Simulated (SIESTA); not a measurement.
## MoPt in SIESTA: the effect of strain zz

The system is MoPt.

```
Pt Mo
1.0
     2.82147    0.00000    0.00000
    -1.41074    2.44347    0.00000
     0.00000    0.00000    4.34600
Pt Mo
1 1
Cartesian
  0.0000 1.6290 2.1730
  1.4107 0.8145 0.0000
```

The cell comes from a database or a generator and needn't be the stable form of this composition.

The cell isn't the ideal one: cell strained along z.

Alike in all runs:

```yaml
Program: SIESTA 5.4.2
Task: band structure
Functional: PBEsol
Potentials_or_basis: PseudoDojo 0.4 standard (PBEsol files)
Basis: DZP (energy shift 0.003 Ry; two zetas on semicore shells)
Grid_cutoff: 800 Ry
Energy_shift: 0.003 Ry
k_mesh: 11 × 11 × 6
Occupations: fermi-dirac, width 0.05 eV
Spin: no spin polarisation
```

| strain zz | pressure (GPa) |
| --- | --- |
| -0.04 | 4.5 |
| -0.02 | -2.7 |
| 0 | -8.5 |
| 0.02 | ? |
| 0.04 | -17.7 |

**Question.** What does the run with strain zz 0.02 give?

**Answer.** Pressure -13.6 GPa.

Worked out: A parabola through the other rows of the pressure, of slope -227 GPa per unit of strain zz there, gives -13.6 GPa, against the run's -13.6.

Caveats: short orbitals over semicore shells can move pressures by several GPa; the basis of atomic orbitals isn't converged, which shifts pressures, moduli and gaps.

Cost: 5 timed runs behind this (PBEsol band structure; inputs of 2 atoms) took 81 to 83 s of wall time each (median 82 s), on one thread of Arm Neoverse V2. Launch command of the longest: `siesta < MoPt.fdf > MoPt.out 2>&1`. The hosts were shared with other jobs.
